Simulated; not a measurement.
# Hf (P6_3/mmc): notebook

The runs below take Hf through band structure, phonons, with PBEsol.

Everything below comes from runs of the program. Logs are shortened: lines on timing, memory, paths and dates and some standing lists are left out, and cuts for length are marked.

**1. The structure**

Symmetry: P6_3/mmc, No. 194, hexagonal system. The conventional cell has a = 3.197 Å, b = 3.197 Å, c = 5.058 Å, α = 90.00°, β = 90.00°, γ = 120.00°. Hf (site symmetry -6m2) has 12 Hf at 3.13 to 3.20 Å as nearest neighbours.

**2. Band structure, PBEsol, spin-orbit coupling, no magnetisation**

Contents of input.yaml:

```yaml
crystal:
  lattice:
    - [3.1967, 0.0, 0.0]
    - [-1.59835, 2.7684234083, 0.0]
    - [0.0, 0.0, 5.0578]
  atoms:
    - { symbol: Hf, position: [0.6666666667, 0.3333333333, 0.75] }
    - { symbol: Hf, position: [0.3333333333, 0.6666666667, 0.25] }
hamiltonian:
  xc: pbesol
  pseudopotentials: { kind: paw_fr }
magnetization:
  noncollinear: true
  spin_orbit: true
kpoints:
  mp_grid: { grid: [10, 10, 5] }
  band_path:
    path:
      - [[0.0, 0.0, 0.0], [0.5, 0.0, 0.0], [0.3333333333, 0.3333333333, 0.0], [0.0, 0.0, 0.0], [0.0, 0.0, 0.5], [0.5, 0.0, 0.5], [0.3333333333, 0.3333333333, 0.5], [0.0, 0.0, 0.5]]
      - [[0.5, 0.0, 0.5], [0.5, 0.0, 0.0]]
      - [[0.3333333333, 0.3333333333, 0.0], [0.3333333333, 0.3333333333, 0.5]]
    npoints: 14
scf:
  occupations: { method: fermi_dirac, width: 0.05 }
  n_extra_bands: 6
output:
  forces: true
  stress: true
  eigenvalues: true
  fatbands: false
```

Potentials or basis: built-in PAW.

Started as:

```console
$ dft run input.yaml --threads 2 --pin off --max-ram 5632MiB --backend cpu --events-out ev --progress --plain --runs-dir out
```

The program printed:

```text
Warning: RAYON_NUM_THREADS=2 ignored (pool sized by the plan → 2); use --threads N
scf.n_extra_bands = 6 over 52 filled bands (N_el = 52.0): the run solves 58 bands
Engine: dft, aarch64-unknown-linux-gnu
Pseudopotentials: kind: paw_fr
Pseudopotential: Hf, paw_fr, valence charge 26, recommended cutoff 420 eV (normal), Hf.paw#standard-fr
Functional definition: PBEsol
  exchange = pbesol_x
  correlation = pbesol_c
non-collinear run that drives no moment, with spin-orbit: no starting moment large enough to seed its density (crystal.atoms[].spin), no starting occupations that ask for one, no magnetisation constraint and no magnetic field, so the semilocal B_xc is pinned to zero
Crystal: 2 atoms, lattice volume = 44.761 Å³
Basis set: ecut = 420 eV, 881 PW (Γ), exchange–correlation on 48×48×72 points (8 copies of the dense FFT grid, shifted against one another)
Bands: 58, of which v1, the nominal top of the filled ones, is band 52 counted from 1 (51 counted from 0)
Symmetry: 24 space group operations + 24 with time reversal
Magnetic group: BNS 194.264 (UNI 1494), of the structure as read, at distance tolerance 3.6e-5 Å
k-points: 42 of 500
Projection manifold: j_resolved (fully-relativistic pseudo-atomic orbitals)
Non-local potential: Hf, projectors of the file, l = 0: 3, l = 1: 4, l = 2: 4, l = 3: 6
PAW form: soft (Blöchl's): semilocal exchange-correlation on the pseudo side does not see the compensation charge
PAW frozen core: Hf, regenerated for the run's functional, and the local potential with it (the file was generated under x = pbe(κ = 0.804, μ = 0.2195149727645171), c = pbe(β = 0.06672455060314922))
PAW one-centre angular grid: Hf, 590 points (default); XC on 64 Gauss nodes
Initial density: superposition of atomic densities (chi_scale 0.1, normalization cell)
Initial wavefunctions: pseudopotential atomic-orbital guess
Functional: x = pbesol(κ = 0.804, μ = 0.12345679012345678), c = pbesol(β = 0.046)
SCF iter   1: F=—  HF=-31232.738476 eV  |F-HF|=—  |Δ(HF+E_count)|=         —  Δρ=3.59e-2  dr2=7.07e-1  dr2_m=0.00e0 (ungated)  ethr=3.10e-3  |M|=0.00e0 ∫|m|=0.00e0 μB  |m|>n=0.0e0 m-floor=0.0e0 τ_xc=0.0e0  β_m=0.30  ⟨swp⟩=5.5  Hψ=4962  notcnv=0
preconditioner: auto → Kerker (q_TF=auto, 2.797 Å⁻¹)  [metal: Δε(μ)=0.044 eV  Ē_g=15.235 eV  σ=0.050 eV  W_gap=0.21  n_scr=22 (ndim 8)  ℏωp=38.5 eV  f_vac=0.000  D(μ)=1.45/eV (n_scr^D=8)]
spin=Noncollinear: Kerker preconditioning applied to the charge; magnetization (m_x, m_y, m_z) channels mix plain (no charge-response kernel on spin).
SCF iter   2: F=—  HF=-31232.635250 eV  |F-HF|=—  |Δ(HF+E_count)|=   1.03e-1  Δρ=2.80e-2  dr2=4.32e-1  dr2_m=0.00e0 (ungated)  ethr=1.36e-3  |M|=0.00e0 ∫|m|=0.00e0 μB  |m|>n=0.0e0 m-floor=0.0e0 τ_xc=0.0e0  β_m=0.65  ⟨swp⟩=1.1  Hψ=1477  notcnv=0  defer=2
SCF iter   3: F=—  HF=-31232.510133 eV  |F-HF|=—  |Δ(HF+E_count)|=   1.25e-1  Δρ=9.52e-3  dr2=5.18e-2  dr2_m=0.00e0 (ungated)  ethr=8.31e-4  |M|=0.00e0 ∫|m|=0.00e0 μB  |m|>n=0.0e0 m-floor=0.0e0 τ_xc=0.0e0  β_m=0.54  ⟨swp⟩=2.3  Hψ=2121  notcnv=0  defer=4
SCF iter   4: F=—  HF=-31232.470480 eV  |F-HF|=—  |Δ(HF+E_count)|=   3.97e-2  Δρ=2.69e-3  dr2=1.55e-3  dr2_m=0.00e0 (ungated)  ethr=9.96e-5  |M|=0.00e0 ∫|m|=0.00e0 μB  |m|>n=0.0e0 m-floor=0.0e0 τ_xc=0.0e0  β_m=0.77  ⟨swp⟩=2.0  Hψ=2432  notcnv=0  defer=4
SCF iter   5: F=—  HF=-31232.473237 eV  |F-HF|=—  |Δ(HF+E_count)|=   2.76e-3  Δρ=1.14e-3  dr2=5.92e-4  dr2_m=0.00e0 (ungated)  ethr=2.99e-6  |M|=0.00e0 ∫|m|=0.00e0 μB  |m|>n=0.0e0 m-floor=0.0e0 τ_xc=0.0e0  β_m=0.82  ⟨swp⟩=2.0  Hψ=2338  notcnv=0  defer=2
SCF iter   6: F=—  HF=-31232.473144 eV  |F-HF|=—  |Δ(HF+E_count)|=   9.25e-5  Δρ=1.78e-4  dr2=1.18e-5  dr2_m=0.00e0 (ungated)  ethr=1.14e-6  |M|=0.00e0 ∫|m|=0.00e0 μB  |m|>n=0.0e0 m-floor=0.0e0 τ_xc=0.0e0  β_m=0.91  ⟨swp⟩=2.0  Hψ=2305  notcnv=0  defer=2
SCF iter   7: F=—  HF=-31232.473163 eV  |F-HF|=—  |Δ(HF+E_count)|=   1.86e-5  Δρ=4.32e-5  dr2=7.25e-7  dr2_m=0.00e0 (ungated)  ethr=2.27e-8  |M|=0.00e0 ∫|m|=0.00e0 μB  |m|>n=0.0e0 m-floor=0.0e0 τ_xc=0.0e0  β_m=0.96  ⟨swp⟩=2.0  Hψ=2303  notcnv=0  defer=2
SCF iter   8: F=-31232.473163 eV  HF=-31232.473163 eV  |F-HF|=4.57e-9  |Δ(HF+E_count)|=   5.85e-8  Δρ=6.88e-6  dr2=1.92e-8  dr2_m=0.00e0 (ungated)  ethr=1.92e-10  |M|=0.00e0 ∫|m|=0.00e0 μB  |m|>n=0.0e0 m-floor=0.0e0 τ_xc=0.0e0  ⟨swp⟩=5.7  Hψ=5255  notcnv=0
SCF 1 converged in 8 iterations: F = -31232.473163 eV  dr2 = 1.92e-8
NSCF: frozen V_eff on 129 k-points
SCF converged after 8 iterations
Magnetization: |M| = 0.0000 μB,  M = (+0.0000, +0.0000, +0.0000) μB
Absolute magnetization: 0.0000 μB (∫|m|)
  site 0: m = (+0.0000, +0.0000, +0.0000) μB, |m| = 0.0000 μB  (R = 1.29 Å)
  site 1: m = (+0.0000, +0.0000, +0.0000) μB, |m| = 0.0000 μB  (R = 1.29 Å)
Free energy (F): -31232.473163 eV
Harris-Foulkes:  -31232.473163 eV  (|F-HF|=4.57e-9)
Internal energy: -31232.461498 eV  (E = F + TS)
E sigma→0 (E₀):  -31232.467330 eV
Entropy (-TS):   -0.011665 eV (-5.833 meV/atom)
Fermi energy:    19.710142 eV
--- Per-component energies (eV) ---
  E_band       = 64.340425
  E_kinetic    = 848.664666
  E_local      = -10155.487814  (includes V_loc(G=0)·N_el)
  E_nonlocal   = -2480.251572
  E_hartree    = 4771.875781
  E_xc         = -594.461637
  E_vxc        = -531.246769  (∫ρ·V_xc dr)
  E_paw        = -13650.592703  (= ΣΔE_a)
  E_vpaw       = 2838.915975  (= ΣTr[D̂ρ^β])
  E_aug_tail   = -0.000002  (compensation charges beyond the density's cutoff)
  E_ewald      = -9974.720229
  E_core_change = 2.512013  (= ΣΔE_core)
  E_smearing   = -0.011665  (= −TS)
  E_closure    = 0.000000  (closes the sum)
  Σ components = -31232.473163   (vs F -31232.473163, Δ=0.00e0)
--- Forces (eV/Å), atoms counted from 1 ---
  atom   1  Hf     0.00000000     0.00000000     0.00000000
  atom   2  Hf     0.00000000    -0.00000000    -0.00000000
  max |Σ_I F_I| component: 2.78e-17 eV/Å
--- Stress (GPa, compression-positive) ---
       -4.075680       0.000000      -0.000000
        0.000000      -4.075680      -0.000000
       -0.000000      -0.000000      -4.505666
  P = ⅓ Tr σ = -4.2190 GPa (-42.190 kbar)
--- Band table (eV; the first three rows and the last of 42) ---
  k-point 0: bands = ["-42.0309", "-42.0309", "-41.9587", "-41.9587", "-16.3714", "-16.3714", "-16.1310", "-16.1310", "-8.9319", "-8.9319", "-8.3358", "-8.3358", "-8.1807", "-8.1807", "-8.1753", "-8.1753", "7.0728", "7.0728", "7.0749", "7.0749", "7.0750", "7.0750", "7.0768", "7.0768", "7.1027", "7.1027", "7.1029", "7.1029", "8.8055", "8.8055", "8.8085", "8.8085", "8.8134", "8.8134", "8.8165", "8.8165", "8.8212", "8.8212", "8.8395", "8.8395", "8.8599", "8.8599", "8.8618", "8.8618", "12.3660", "12.3660", "16.0219", "16.0219", "20.3271", "20.3271", "20.7071", "20.7071", "21.0880", "21.0880", "21.1223", "21.1223", "21.4715", "21.4715"]
  k-point 1: bands = ["-42.0240", "-42.0240", "-41.9656", "-41.9656", "-16.3482", "-16.3482", "-16.1537", "-16.1537", "-8.8657", "-8.8657", "-8.3211", "-8.3211", "-8.2542", "-8.2542", "-8.1956", "-8.1956", "7.0727", "7.0727", "7.0745", "7.0745", "7.0751", "7.0751", "7.0768", "7.0768", "7.1028", "7.1028", "7.1030", "7.1030", "8.8024", "8.8024", "8.8069", "8.8069", "8.8161", "8.8161", "8.8188", "8.8188", "8.8202", "8.8202", "8.8373", "8.8373", "8.8622", "8.8622", "8.8633", "8.8633", "12.7292", "12.7292", "15.8070", "15.8070", "19.9146", "19.9146", "20.5765", "20.5765", "20.7698", "20.7698", "20.9608", "20.9608", "21.2400", "21.2400"]
  k-point 2: bands = ["-42.0061", "-42.0061", "-41.9838", "-41.9838", "-16.2876", "-16.2876", "-16.2133", "-16.2133", "-8.6867", "-8.6867", "-8.4536", "-8.4536", "-8.2826", "-8.2826", "-8.2347", "-8.2347", "7.0729", "7.0729", "7.0735", "7.0735", "7.0758", "7.0758", "7.0765", "7.0765", "7.1031", "7.1031", "7.1031", "7.1031", "8.7999", "8.7999", "8.8023", "8.8023", "8.8204", "8.8204", "8.8207", "8.8207", "8.8230", "8.8230", "8.8312", "8.8312", "8.8653", "8.8653", "8.8657", "8.8657", "13.7127", "13.7127", "14.9548", "14.9548", "19.6805", "19.6805", "20.1590", "20.1590", "20.5393", "20.5393", "20.8023", "20.8023", "20.8372", "20.8372"]
  k-point 41: bands = ["-41.9560", "-41.9560", "-41.9532", "-41.9532", "-16.3912", "-16.3912", "-16.3822", "-16.3822", "-8.9430", "-8.9430", "-8.7552", "-8.7552", "-8.6239", "-8.6239", "-8.4346", "-8.4346", "7.0718", "7.0718", "7.0736", "7.0736", "7.0759", "7.0759", "7.0780", "7.0780", "7.1023", "7.1023", "7.1024", "7.1024", "8.8095", "8.8095", "8.8129", "8.8129", "8.8166", "8.8166", "8.8189", "8.8189", "8.8256", "8.8256", "8.8272", "8.8272", "8.8540", "8.8540", "8.8548", "8.8548", "17.5440", "17.5440", "17.6971", "17.6971", "18.4075", "18.4075", "18.6850", "18.6850", "19.3665", "19.3665", "19.7193", "19.7193", "21.8220", "21.8220"]
```

It took 31 s on 2 threads of Arm Neoverse V1, shared host; peak memory 0.6 GiB.

What came out:

| Item | Value |
| --- | --- |
| Free energy | -31232.4732 eV |
| Pressure | -4.2 GPa |
| Band gap on the k mesh | none (metal or under the smearing width) |

Levels at the corners of the path, in eV from the Fermi level:
| point | band 49 | band 50 | band 51 | band 52 | band 53 | band 54 | band 55 | band 56 |
| --- | --- | --- | --- | --- | --- | --- | --- | --- |
| Γ | 0.62 | 0.62 | 1.00 | 1.00 | 1.38 | 1.38 | 1.41 | 1.41 |
| M | -2.22 | -2.22 | -0.79 | -0.79 | 0.73 | 0.73 | 0.84 | 0.84 |
| K | -1.62 | -1.62 | -1.45 | -1.45 | 0.30 | 0.30 | 0.41 | 0.41 |
| Γ | 0.62 | 0.62 | 1.00 | 1.00 | 1.38 | 1.38 | 1.41 | 1.41 |
| A | 0.15 | 0.15 | 0.15 | 0.15 | 0.92 | 0.92 | 0.92 | 0.92 |
| L | -0.97 | -0.97 | -0.97 | -0.97 | 1.13 | 1.13 | 1.13 | 1.13 |
| H | -1.60 | -1.60 | -1.31 | -1.31 | -0.35 | -0.35 | -0.04 | -0.04 |
| A | 0.15 | 0.15 | 0.15 | 0.15 | 0.92 | 0.92 | 0.92 | 0.92 |
| L | -0.97 | -0.97 | -0.97 | -0.97 | 1.13 | 1.13 | 1.13 | 1.13 |
| M | -2.22 | -2.22 | -0.79 | -0.79 | 0.73 | 0.73 | 0.84 | 0.84 |
| K | -1.62 | -1.62 | -1.45 | -1.45 | 0.30 | 0.30 | 0.41 | 0.41 |
| H | -1.60 | -1.60 | -1.31 | -1.31 | -0.35 | -0.35 | -0.04 | -0.04 |

Caveat: the PAW data sets come from PBE, with cores solved anew for the run's functional, which leaves a small shift of forces and pressure.

(Continued in part 2 of 2.)
